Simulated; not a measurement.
A plane-wave DFT run (scalar-relativistic PAW potentials unless the input names others): input and command.

```yaml
crystal:
  lattice:
    - [3.6048726693, 0.0, 0.0]
    - [-1.8024363346, 3.121911309, 0.0]
    - [0.0, 0.0, 13.5671474676]
  atoms:
    - { symbol: Te, position: [0.3333333333, 0.6666666667, 0.881523098] }
    - { symbol: Te, position: [0.6666666667, 0.3333333333, 0.118476902] }
    - { symbol: Te, position: [0.6666666667, 0.3333333333, 0.381523098] }
    - { symbol: Te, position: [0.3333333333, 0.6666666667, 0.618476902] }
    - { symbol: W, position: [0.3333333333, 0.6666666667, 0.25] }
    - { symbol: W, position: [0.6666666667, 0.3333333333, 0.75] }
basis:
  ecutwfc: 420
kpoints:
  mp_grid: { grid: [9, 9, 2] }
hamiltonian:
  xc: pbe
  dispersion: d3bj
  pseudopotentials: { kind: nc }
scf:
  occupations: { method: gaussian, width: 0.02 }
  max_iter: 50
output:
  forces: true
  eigenvalues: true
  stress: true
magnetization:
  spin_polarized: true
  spin_orbit: true
```

```bash
dft run input.yaml --threads 1 --pin off --max-ram 2560MiB --backend cpu --events-out ev --progress --plain --runs-dir out
```

Q: What will the program do with this input?

A: The program refuses it, because of spin-orbit coupling on scalar files and without noncollinear: true (magnetization: not typed → {"spin_polarized": true, "spin_orbit": true}; hamiltonian.pseudopotentials: not typed → {"kind": "nc"}). Without those keys it is accepted.

Abridged log:
```
Error: 2 input errors — fix all and re-run
  1. inconsistent input (magnetization.spin_orbit, magnetization.noncollinear): true requires noncollinear: true — spin–orbit coupling acts on 2-spinor wavefunctions; set both flags
  2. inconsistent input (magnetization.spin_orbit, hamiltonian.pseudopotentials.kind): true requires a fully-relativistic hamiltonian.pseudopotentials.kind (nc_fr or paw_fr), or kind: all_electron without datasets and paw, which then solves Dirac's equation on LAPW. paw_fr resolves this project's PAW files (source: dft) by j as it reads them
```